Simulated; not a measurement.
# ZrPbO3 (Pm-3m), a vibration from a frozen displacement

The calculation used DFT r2SCAN, scalar-relativistic, plane waves, PAW. Settings: plane waves to 500 eV, k-mesh 6×6×6 (Γ-centred), Gaussian smearing 0.05 eV. Spin–orbit coupling is left out, which matters for the heavy elements here. No spin polarisation. Energies are free energies at this smearing, counted from the undisturbed cell; pressure is positive in compression.

Reference structure (relaxed at this level; it needn't be the usual structure):

```yaml
crystal:
  lattice:
    - [4.15955, 0.00000, 0.00000]
    - [0.00000, 4.15955, 0.00000]
    - [0.00000, 0.00000, 4.15955]
  atoms:
    - { symbol: Zr, position: [0.00000, 0.00000, 0.00000] }
    - { symbol: Pb, position: [0.50000, 0.50000, 0.50000] }
    - { symbol: O, position: [0.50000, 0.00000, 0.00000] }
    - { symbol: O, position: [0.00000, 0.00000, 0.50000] }
    - { symbol: O, position: [0.00000, 0.50000, 0.00000] }
```

Every Pb atom is moved by x along the Cartesian unit vector (0.000, -0.707, -0.707); the cell and all other atoms stay fixed. The cell's volume is 71.97 Å³; the moved atoms weigh 207.200 u together and the others 139.221 u. Some rows repeat others by symmetry and weren't run.

| x (Å) | ΔE (meV/cell) | total force on the moved atoms along the move (eV/Å) | pressure (GPa) |
| --- | --- | --- | --- |
| -0.3000 | -19.36 | -0.0239 | 1.1395 |
| -0.2625 | -17.66 | -0.0639 | 0.8635 |
| -0.2250 | -14.78 | -0.0868 | 0.6288 |
| -0.1875 | -11.33 | -0.0950 | 0.4335 |
| -0.1500 | -7.81 | -0.0909 | 0.2759 |
| -0.1125 | -4.64 | -0.0769 | 0.1546 |
| -0.0750 | -2.14 | -0.0554 | 0.0689 |
| -0.0375 | -0.55 | -0.0290 | 0.0177 |
| 0.0000 | 0.00 | 0.0000 | 0.0006 |
| 0.0375 | -0.55 | 0.0290 | 0.0177 |
| 0.0750 | -2.14 | 0.0554 | 0.0689 |
| 0.1125 | -4.64 | 0.0769 | 0.1546 |
| 0.1500 | -7.81 | 0.0909 | 0.2759 |
| 0.1875 | -11.33 | 0.0950 | 0.4335 |
| 0.2250 | -14.78 | 0.0868 | 0.6288 |
| 0.2625 | -17.66 | 0.0639 | 0.8635 |
| 0.3000 | -19.36 | 0.0239 | 1.1395 |

Task: What frequency belongs to this motion?

Result: The force constant is k = −dF/dx = -0.773 eV/Å², from the parabola through x = -0.0375, 0 and 0.0375. In every cell the moved atoms swing against the rest, so the mass is μ = m₁m₂/(m₁ + m₂) = 83.270 u, and ν̃ = 521.5 cm⁻¹ × √(|k|/μ) = 50i cm⁻¹. The pattern needn't be a normal mode: ν̃² is then a weighted mean of the squared nonzero frequencies at the zone centre of this cell, taken without macroscopic field, so it lies between the lowest and the highest of them, and at least one of them is imaginary.

Task: Where does the displacement stop?

Result: Not within the scan: the energy still falls at its end, so along this line the minimum lies further out.

Cost: 9 runs of about 0.83 core-minutes in all, on AMD EPYC 9R45 (Zen 5) (shared hosts).

Lead is unstable at the centre of its oxygen cage: the energy falls symmetrically on both sides, and the outward force peaks at 0.1875 Å before weakening to 0.0239 eV/Å at the end of the scan. The minimum along this line therefore probably lies only slightly beyond 0.3000 Å. The usual driving force is the Pb(II) lone pair. Off-centring lets Pb 6p mix into the antibonding Pb 6s–O 2p states and strengthens the bonds to the nearer oxygens, until short-range repulsion takes over. The pressure rises roughly with the square of the displacement, so the distorted cell pushes outwards. Expansion should thus favour the instability and compression should oppose it.

Lead zirconate is known for an antiferroelectric ground state, in which Pb atoms shift in antiparallel patterns along this same type of axis and the oxygen octahedra tilt. The five-atom cell permits only parallel shifts, so the energy gain shows a polar tendency of the cubic phase, not a preference for ferroelectric over antiferroelectric order.
